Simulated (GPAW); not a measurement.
Set up this calculation in GPAW 26.7.0, as an ASE script.

```yaml
Task: band structure
Functional: r2SCAN
Potentials_or_basis: GPAW PAW data sets (gpaw-data 1.2.1)
Cutoff: 800 eV
Basis: pw
k_mesh: 6 × 5 × 3
Occupations: fermi-dirac, width 0.05 eV
Spin: no spin polarisation
Maxiter: 150
Band_path: GXSYGZURTZ,YT,UX,SR
Band_points: 60
```

Crystal: TiNCl.

```
Ti Cl N
1.0
     3.25800    0.00000    0.00000
     0.00000    3.93700    0.00000
     0.00000    0.00000    7.80300
Ti Cl N
2 2 2
Direct
  0.50000 0.00000 0.90000
  0.00000 0.50000 0.10000
  0.00000 0.00000 0.67000
  0.50000 0.50000 0.33000
  0.00000 0.00000 0.05000
  0.50000 0.50000 0.95000
```

The input as run:

run.py

```python
from ase import Atoms
from ase.dft.bandgap import bandgap
from ase.io import write
from ase.units import GPa
from gpaw import GPAW, PW

atoms = Atoms(['Ti', 'Ti', 'Cl', 'Cl', 'N', 'N'],
              cell=[[3.258, 0.0, 0.0],
                    [0.0, 3.937, 0.0],
                    [0.0, 0.0, 7.803]],
              scaled_positions=[[0.5, 0.0, 0.9],
                                [0.0, 0.5, 0.1],
                                [0.0, 0.0, 0.67],
                                [0.5, 0.5, 0.33],
                                [0.0, 0.0, 0.05],
                                [0.5, 0.5, 0.95]],
              pbc=True)

calc = GPAW(mode=PW(800),
            xc='MGGA_X_R2SCAN+MGGA_C_R2SCAN',
            kpts={'size': (6, 5, 3), 'gamma': True},
            occupations={'name': 'fermi-dirac', 'width': 0.05},
            nbands=43,
            convergence={'density': 1e-05, 'energy': 1e-05},
            maxiter=150,
            txt='gpaw.txt')
atoms.calc = calc
energy = atoms.get_potential_energy()
forces = atoms.get_forces()
stress = atoms.get_stress()
calc.write('gs.gpw')
write('result.traj', atoms)
print(f'Energy: {energy:.6f} eV')
print('Forces (eV/A):')
print(forces.round(4))
print('Stress (GPa):', (stress / GPa).round(3))
print('Fermi level:', round(calc.get_fermi_level(), 4), 'eV')
print(f'Gap: {bandgap(calc)[0]:.4f} eV, direct: {bandgap(calc, direct=True)[0]:.4f} eV')

path = atoms.cell.bandpath('GXSYGZURTZ,YT,UX,SR', npoints=60, eps=1e-4)
bs_calc = calc.fixed_density(kpts=path, symmetry='off', nbands=65,
                             convergence={'bands': 'CBM+6.0', 'eigenstates': 1e-6}, txt='bands.txt')
bs = bs_calc.band_structure()
bs.write('bs.json')
print(f'Gap on the path: {bandgap(bs_calc)[0]:.4f} eV')
```

Potentials or basis: GPAW PAW data sets (gpaw-data 1.2.1), pw.

Launch:

```bash
$ OMP_NUM_THREADS=1 python run.py
```

It gave:

The pressure is 0.9 GPa. The largest force is 0.480 eV/Å. The band gap on the k mesh is 0.91 eV, direct and the band gap along the path is 0.91 eV, direct.

Caveat: the PAW data sets were made with another functional, which shifts forces and pressure a little.

Run time: 13 min on 1 thread of Arm Neoverse V2 (shared host), peak memory 0.9 GiB.
